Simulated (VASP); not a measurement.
Set up this calculation in VASP 6.6.1, as the native input.

```yaml
Task: relaxation of cell and atoms
Functional: PBE
Potentials_or_basis: VASP PAW PBE potentials, release 54 (Ga_d, P)
Cutoff: 600 eV
k_mesh: 8 × 8 × 4
Occupations: fermi-dirac, width 0.05 eV
Spin: no spin polarisation
Further_INCAR_settings: ALGO = Normal; EDIFF = 1e-06; IBRION = 2; EDIFFG = -0.01; NSW = 40; ISIF = 3
```

The structure of GaP lies in POSCAR:

```
GaP
1.0
    3.8417188846      0.0000000000      0.0000000000
   -1.9208594423      3.3270261483      0.0000000000
    0.0000000000      0.0000000000      6.3329327300
Ga P
2 2
Direct
    0.3333333333      0.6666666667      0.0000544900
    0.6666666667      0.3333333333      0.5000544900
    0.3333333333      0.6666666667      0.3739455100
    0.6666666667      0.3333333333      0.8739455100
```

Measurements of this composition are mostly on another form, of space group No. 216.

One way to write it, as run:

INCAR

```
SYSTEM = GaP
PREC = Accurate ; ENCUT = 600
EDIFF = 1E-6 ; ISMEAR = -1
SIGMA = 0.05 ; LREAL = .False.
LASPH = .True. ; NELM = 60
ALGO = Normal ; ISIF = 3
LWAVE = .False. ; LCHARG = .False.
GGA = PE ; IBRION = 2
NSW = 40 ; EDIFFG = -0.01
```

KPOINTS

```
regular mesh
0
Gamma
  8 8 4
  0 0 0
```

Potentials or basis: VASP PAW PBE potentials, release 54 (Ga_d, P).

Run with:

```sh
$ cat potpaw_PBE.54/Ga_d/POTCAR potpaw_PBE.54/P/POTCAR > POTCAR
$ mpirun -np 1 vasp_std > vasp.out
```

Results of the run:

- Relaxed volume: 20.86 Å³/atom
- Relaxed cell: a = 3.881 Å, b = 3.881 Å, c = 6.397 Å, α = 90.00°, β = 90.00°, γ = 120.00°
- Space group after relaxing (to 0.05 Å): P6_3mc (No. 186)
- Energy gained by relaxing: 4.6 meV/atom
- Ionic steps: 3
- Pressure after relaxing: 0.0 GPa
- Largest force after relaxing: 0.010 eV/Å
- Band gap on the k mesh: 1.29 eV, direct

Wall time 2.4 min on 1 thread of Intel(R) Xeon(R) Platinum 8488C (Sapphire Rapids), on a shared host, peak memory 0.26 GiB.
